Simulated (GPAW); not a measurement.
Crystal: TiNi.

```
Ni Ti
1.0
     2.98807    0.00000    0.00000
     0.00000    2.98807    0.00000
     0.00000    0.00000    2.98807
Ni Ti
1 1
Direct
  0.00000 0.00000 0.00000
  0.50000 0.50000 0.50000
```

The cell comes from a database or a generator and needn't be the stable form of this composition.

| Item | Value |
| --- | --- |
| Program | GPAW 26.7.0 |
| Task | relaxation of cell and atoms |
| Functional | PBE |
| Potentials or basis | GPAW PAW data sets (gpaw-data 1.2.1) |
| Cutoff | 600 eV |
| Basis | pw |
| k mesh | 9 × 9 × 9 |
| Occupations | fermi-dirac, width 0.05 eV |
| Spin | collinear spin, ferromagnetic start |
| Starting moments | [1.0, 1.0] μB |

At the start: pressure 4.0 GPa; volume 13.34 Å³/atom.

**Question.** How do energy, volume and symmetry change on relaxing?

**Answer.** Over 5 steps the energy falls by 5.1 meV/atom and the volume is 13.68 Å³/atom (+2.5 %); space group Pm-3m (No. 221, to 0.05 Å); moment 0.00 μB per cell.

The path:
```
step  energy change (eV)  largest force (eV/Å)  pressure (GPa)  volume (Å³)
   1              0.0000                0.0000            4.04        26.68
   2             -0.0036                0.0000            3.14        26.81
   3             -0.0079                0.0000            1.58        27.06
   4             -0.0101                0.0000           -0.24        27.36
   5             -0.0101                0.0000           -0.23        27.35
```

Final structure:
```yaml
crystal:
  lattice:
    - [3.01302, 0.00000, 0.00000]
    - [0.00000, 3.01302, 0.00000]
    - [0.00000, 0.00000, 3.01302]
  atoms:
    - { symbol: Ni, position: [0.00000, 0.00000, 0.00000] }
    - { symbol: Ti, position: [0.50000, 0.50000, 0.50000] }
```

Caveat: each step starts from the last one's moments, so a moment once lost doesn't come back; the stock nickel data set gives pressures a few GPa off other programs; the real-space grid changes only in steps as the cell moves.

The PBE cell relaxation behind this (2 atoms in its input) needed 3.1 min (wall time) on one thread of Arm Neoverse V1. The host was shared, so the time is rough.
